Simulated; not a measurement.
# TePt (R-3m): further runs, part 2 of 2

Earlier steps stand in the parts before.

### 4 Single point, PBE

The input, input.yaml:

```yaml
crystal:
  lattice:
    - [1.9815661262, 1.1440577364, 6.6610334788]
    - [-1.9815661262, 1.1440577364, 6.6610334788]
    - [0.0, -2.2881154728, 6.6610334788]
  atoms:
    - { symbol: Pt, position: [0.1296666667, 0.1296666667, 0.1296666667] }
    - { symbol: Pt, position: [0.8703333333, 0.8703333333, 0.8703333333] }
    - { symbol: Te, position: [0.402, 0.402, 0.402] }
    - { symbol: Te, position: [0.598, 0.598, 0.598] }
hamiltonian:
  xc: pbe
  pseudopotentials: { kind: paw }
kpoints:
  mp_grid: { grid: [8, 8, 8] }
scf:
  occupations: { method: gaussian, width: 0.027 }
output:
  forces: true
  stress: true
  eigenvalues: true
```

Potentials or basis: built-in PAW.

Run with:

```bash
$ dft run input.yaml --threads 2 --pin off --max-ram 5632MiB --backend cpu --events-out ev --progress --plain --runs-dir out
```

The log of the run:

```text
Warning: RAYON_NUM_THREADS=2 ignored (pool sized by the plan → 2); use --threads N
basis.fft_grid_basis auto: the FFT boxes are laid along the combinations [[1, 0, -1], [0, 1, -1], [0, 0, 1]] of the cell's own vectors, 3.963, 3.963 and 7.043 Å long. The dense box has 27×27×48 points. Along the cell's own vectors, as sized, it would have 48×48×48, 3.16 times as many. Of the 12 symmetry operations that the crystal satisfies within crystal.symmetry.tolerance (time reversal apart; of a slab, those that keep its plane) the dense box along the cell's own vectors carries 12, and the one as laid loses 8 of those. basis.fft_grid_basis: typed keeps the cell's own vectors: state it where this run's energies or levels are differenced outside the engine with another run's, or held beside a run that keeps those vectors.
Engine: dft, x86_64-unknown-linux-gnu
Pseudopotentials: kind: paw
Pseudopotential: Pt, paw, valence charge 18, recommended cutoff 420 eV (normal), Pt.paw
Pseudopotential: Te, paw, valence charge 16, recommended cutoff 420 eV (normal), Te.paw
Functional definition: PBE
  parameter kappa = 0.804
  parameter beta = 0.06672455060314922
  exchange = pbe_x(kappa = kappa, mu = beta*pi^2/3)
  correlation = pbe_c(beta = beta)
Crystal: 4 atoms, lattice volume = 90.604 Å³
[... 48 lines left out ...]
  atom   3  Te    -0.00000000     0.00000000    -0.35269266
  atom   4  Te     0.00000000    -0.00000000     0.35269266
  max |Σ_I F_I| component: 5.78e-19 eV/Å
--- Stress (GPa, compression-positive) ---
        5.405024       0.000000       0.000000
        0.000000       5.405024       0.000000
        0.000000       0.000000       4.146784
  P = ⅓ Tr σ = 4.9856 GPa (49.856 kbar)
--- Band table (eV; the first three rows and the last of 65) ---
  k-point 0: bands = ["-83.8254", "-83.8040", "-38.1800", "-38.1800", "-38.0506", "-38.0506", "-38.0049", "-37.9033", "-22.7784", "-22.7784", "-22.7747", "-22.7747", "-22.7522", "-22.7522", "-22.7496", "-22.7496", "-22.7435", "-22.7416", "1.2587", "2.8098", "7.7871", "9.0894", "9.0894", "9.7610", "9.7610", "10.1976", "11.5388", "11.5388", "12.5957", "12.5957", "12.8390", "15.2850", "15.2850", "15.4463", "15.8973", "17.4606", "17.4606", "19.2446", "20.6898", "20.9908", "20.9908"]
  k-point 1: bands = ["-83.8246", "-83.8047", "-38.1824", "-38.1801", "-38.0668", "-38.0485", "-37.9892", "-37.9037", "-22.7785", "-22.7780", "-22.7750", "-22.7742", "-22.7525", "-22.7523", "-22.7498", "-22.7492", "-22.7431", "-22.7411", "1.4190", "2.8653", "7.9496", "9.1240", "9.1647", "9.5524", "9.9636", "10.2583", "11.1614", "11.3062", "12.5692", "12.6151", "12.9072", "14.0166", "15.1956", "15.7218", "16.3329", "16.8507", "17.0416", "19.8834", "20.2559", "20.9030", "21.4084"]
  k-point 2: bands = ["-83.8226", "-83.8067", "-38.1879", "-38.1797", "-38.0921", "-38.0437", "-37.9647", "-37.9056", "-22.7786", "-22.7770", "-22.7755", "-22.7730", "-22.7534", "-22.7524", "-22.7501", "-22.7482", "-22.7423", "-22.7402", "1.8484", "3.0200", "8.2325", "8.7378", "9.2604", "9.7304", "10.2646", "10.4971", "10.8794", "11.0763", "12.3155", "12.4561", "12.7361", "12.9670", "14.0580", "14.9181", "15.8358", "16.2844", "17.8770", "19.0232", "19.9862", "21.3570", "22.2251"]
  k-point 64: bands = ["-83.8254", "-83.8040", "-38.1800", "-38.1800", "-38.0506", "-38.0506", "-38.0049", "-37.9033", "-22.7785", "-22.7785", "-22.7747", "-22.7747", "-22.7527", "-22.7527", "-22.7491", "-22.7491", "-22.7441", "-22.7409", "1.8354", "1.9500", "9.1155", "9.1167", "9.1167", "9.6997", "9.6997", "9.7571", "11.5535", "11.5535", "12.6124", "12.6124", "12.8898", "12.9775", "15.8519", "15.8519", "16.5560", "16.5560", "18.1273", "19.1976", "19.4091", "21.4164", "21.4165"]
```

Run time: 4.9 s. Hardware: 2 threads of Intel Xeon Platinum 8488C (Sapphire Rapids), shared host; peak memory 0.54 GiB.

Results:

```
Free energy            : -39007.2242 eV
Pressure               : 5.0 GPa
Largest force          : 0.353 eV/Å
Band gap on the k mesh : none (metal or under the smearing width)
```

Forces in eV/Å, atoms in the order of the input:
```
Pt   0.000  0.000  0.126
Pt   0.000  0.000 -0.126
Te   0.000  0.000 -0.353
Te   0.000  0.000  0.353
```

Stress tensor (GPa, compression positive):
```
5.41 0.00 0.00
0.00 5.41 0.00
0.00 0.00 4.15
```

Levels at points of the mesh, in eV from the Fermi level:
| k point | band 30 | band 31 | band 32 | band 33 | band 34 | band 35 | band 36 | band 37 | band 38 | band 39 |
| --- | --- | --- | --- | --- | --- | --- | --- | --- | --- | --- |
| (0.00, 0.00, 0.00) | -2.01 | -1.77 | 0.68 | 0.68 | 0.84 | 1.29 | 2.86 | 2.86 | 4.64 | 6.09 |
| (0.00, 0.00, -0.50) | -2.57 | -2.54 | -2.00 | -1.89 | -1.05 | 0.31 | 1.35 | 1.99 | 3.82 | 4.87 |
| (0.00, -0.50, -0.50) | -2.53 | -2.51 | -1.84 | -1.74 | -1.33 | -1.17 | 2.53 | 3.82 | 4.81 | 5.54 |
| (-0.50, -0.50, -0.50) | -1.99 | -1.71 | -1.63 | 1.25 | 1.25 | 1.95 | 1.95 | 3.52 | 4.59 | 4.80 |

### 5 Single point, PBE

Edit input.yaml of step 4 so:

```diff
@@ -16,3 +16,3 @@
 scf:
-  occupations: { method: gaussian, width: 0.027 }
+  occupations: { method: gaussian, width: 0.028 }
 output:
```

Run with:

```bash
$ dft run input.yaml --threads 2 --pin off --max-ram 5632MiB --backend cpu --events-out ev --progress --plain --runs-dir out
```

It took 4.5 s on 2 threads of Intel Xeon Platinum 8488C (Sapphire Rapids), shared host; peak memory 0.54 GiB.

The run converged. Its results:

- Free energy: -39007.2242 eV
- Pressure: 5.0 GPa
- Largest force: 0.353 eV/Å
- Band gap on the k mesh: none (metal or under the smearing width)

Forces on the atoms (eV/Å):
```
Pt   0.000  0.000  0.125
Pt   0.000  0.000 -0.125
Te   0.000  0.000 -0.353
Te   0.000  0.000  0.353
```

Stress tensor (GPa, compression positive):
```
5.40 0.00 0.00
0.00 5.40 0.00
0.00 0.00 4.15
```

Levels at points of the mesh, in eV from the Fermi level:
| k point | band 32 | band 33 | band 34 | band 35 | band 36 | band 37 |
| --- | --- | --- | --- | --- | --- | --- |
| (0.00, 0.00, 0.00) | 0.68 | 0.68 | 0.84 | 1.29 | 2.86 | 2.86 |
| (0.00, 0.00, -0.50) | -2.00 | -1.89 | -1.05 | 0.31 | 1.34 | 1.99 |
| (0.00, -0.50, -0.50) | -1.84 | -1.74 | -1.33 | -1.17 | 2.53 | 3.82 |
| (-0.50, -0.50, -0.50) | -1.63 | 1.25 | 1.25 | 1.95 | 1.95 | 3.52 |

The run has no spin-orbit coupling, so splittings on Pt, Te are missing.

### 6 Single point, PBE

Edit input.yaml of step 5 so:

```diff
@@ -16,3 +16,3 @@
 scf:
-  occupations: { method: gaussian, width: 0.028 }
+  occupations: { method: gaussian, width: 0.013 }
 output:
@@ -21 +21,5 @@
   eigenvalues: true
+  write_density: true
+  write_potential: true
+  elf: true
+  volumetric_format: npy
```

Potentials or basis: built-in PAW.

Run with:

```bash
$ dft run input.yaml --threads 2 --pin off --max-ram 5632MiB --backend cpu --events-out ev --progress --plain --runs-dir out
```

Wall time 6.3 s (2 threads of Intel Xeon Platinum 8488C (Sapphire Rapids), shared host); peak memory 0.55 GiB.

It converged, with:

| Quantity | Value |
| --- | --- |
| Free energy | -39007.2238 eV |
| Pressure | 5.0 GPa |
| Largest force | 0.348 eV/Å |
| Band gap on the k mesh | none (metal or under the smearing width) |

Forces in eV/Å, atoms in the order of the input:
```
Pt   0.000  0.000  0.132
Pt   0.000  0.000 -0.132
Te   0.000  0.000 -0.348
Te   0.000  0.000  0.348
```

Stress tensor (GPa, compression positive):
```
5.42 0.00 0.00
0.00 5.42 0.00
0.00 0.00 4.14
```

Levels at points of the mesh, in eV from the Fermi level:
```tsv
k point	band 31	band 32	band 33	band 34	band 35	band 36	band 37	band 38
(0.00, 0.00, 0.00)	-1.76	0.68	0.68	0.84	1.30	2.86	2.86	4.64
(0.00, 0.00, -0.50)	-2.53	-2.00	-1.89	-1.04	0.31	1.35	2.00	3.83
(0.00, -0.50, -0.50)	-2.50	-1.84	-1.73	-1.32	-1.17	2.53	3.82	4.81
(-0.50, -0.50, -0.50)	-1.71	-1.62	1.25	1.25	1.95	1.95	3.53	4.60
```

Spin-orbit coupling is left out, which matters for the levels of Pt, Te.

### 7 Summary

```tsv
smearing	gap on the mesh (eV)	pressure (GPa)	largest force (eV/Å)
gaussian 0.025 eV	none	5.0	0.35
gaussian 0.026 eV	none	5.0	0.35
gaussian 0.027 eV	none	5.0	0.35
gaussian 0.028 eV	none	5.0	0.35
gaussian 0.013 eV	none	5.0	0.35
```

Alike in all rows: task single point; level PBE; potentials or basis built-in PAW; no spin polarisation; cell as given; k mesh 8 × 8 × 8; cutoff (eV) 420.

Every run on the cell as given and a fine mesh finds a metal.

Total energies depend on the potentials used, so only differences within one code and one set of settings carry meaning.
